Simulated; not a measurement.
# CsCl-type LuAu

**What was measured.** A cell as deposited of cubic LuAu (space group Pm-3m), temperature not stated, from the Crystallography Open Database (1971, doi:10.1016/0022-5088(71)90125-1), has a = 3.495 Å and 21.36 Å³/atom.

The computed numbers are results of r²SCAN, scalar-relativistic (no spin polarisation) in a plane-wave PAW code at 500 eV, 10×10×10 k-mesh, Gaussian smearing of 0.05 eV. The datasets are the program's generated set soft_2.

```cif
data_structure
_symmetry_space_group_name_H-M 'Pm-3m'
_symmetry_Int_Tables_number 221
_cell_length_a 3.5053
_cell_length_b 3.5053
_cell_length_c 3.5053
_cell_angle_alpha 90.000
_cell_angle_beta 90.000
_cell_angle_gamma 90.000
_cell_volume 43.07
loop_
_atom_site_label
_atom_site_type_symbol
_atom_site_symmetry_multiplicity
_atom_site_Wyckoff_symbol
_atom_site_fract_x
_atom_site_fract_y
_atom_site_fract_z
_atom_site_occupancy
Lu1 Lu 1 a 0.00000 0.00000 0.00000 1
Au1 Au 1 b 0.50000 0.50000 0.50000 1
```

The start was a prototype's sites filled with these elements; the Crystallography Open Database holds the compound in this structure.

The cell above was scaled in volume, its shape and atoms being fixed by the lattice's symmetry. Energies are counted from the cell above.

The cell is relaxed to zero pressure at this level.

```
V (Å³/atom)  ΔE (meV/atom)  P from the stress (GPa)
     20.674          12.19                     4.72
     21.105           2.95                     2.23
     21.536           0.00                     0.00
     21.966           2.69                    -2.00
     22.397          10.48                    -3.79
     23.043          30.59                    -6.13
```

Task: Do the energies and the pressures agree? Compare −ΔE/ΔV between neighbouring points (1 meV/Å³ = 0.1602 GPa) with the mean of their pressures.

Result: 
```csv
interval (Å³/atom),−ΔE/ΔV (GPa),mean P (GPa)
20.67 to 21.10,3.4,3.5
21.10 to 21.54,1.1,1.1
21.54 to 21.97,-1.0,-1.0
21.97 to 22.40,-2.9,-2.9
22.40 to 23.04,-5.0,-5.0
```
They differ by 0.03 GPa at most.

Task: What do the two routes give for V0, B0 and B0′?

Result: A third-order Birch–Murnaghan fit of the energies: V0 = 21.54 Å³/atom, B0 = 105 GPa, B0′ = 4.3. A polynomial of P in ln V, with B = −dP/d ln V at P = 0: V0 = 21.54 Å³/atom, B0 = 105 GPa, B0′ = 4.5.

B0·V0 = 105.0 GPa × 21.54 Å³ = 14.11 eV/atom sets the scale: near the minimum ΔE ≈ ½ B0 V0 x², with x = V/V0 − 1, and a pressure of 1.0 GPa squeezes the volume by about 1 %. At the ends of the curve: x = −4.0 % predicts 11.3 meV/atom and the run gives 12.2; x = +7.0 % predicts 34.5 meV/atom and the run gives 30.6. The lopsidedness is anharmonic: atoms resist being pushed together more than being pulled apart.

**Against experiment.** r²SCAN gives 3.505 Å and 21.54 Å³/atom, +0.8 % in volume (+0.3 % in length) from the database's cell. The static lattice lacks zero-point motion and thermal expansion, roughly 0.5 to 1.4 % in volume at 300 K (room temperature assumed) by Grüneisen's rule, γ·3k_BT/(B0·V0) with γ of 1 to 2.5, so this level's own overestimate is larger than the figure, nearer 1.4 to 2.2 %.

Spin–orbit coupling, which matters for such heavy elements, is left out. The run is a metal.

Cost: 6 of the runs behind this (r2SCAN single point; inputs of 2 atoms) needed 4.1 to 18 s of wall time each (median 4.8 s), on 2 threads of Arm Neoverse V2. Launch command: `dft run input.yaml --threads 2 --pin off --max-ram 2662MiB --backend cpu --events-out ev --progress --plain --runs-dir out`. The hosts were shared with other jobs. The program was a development build.
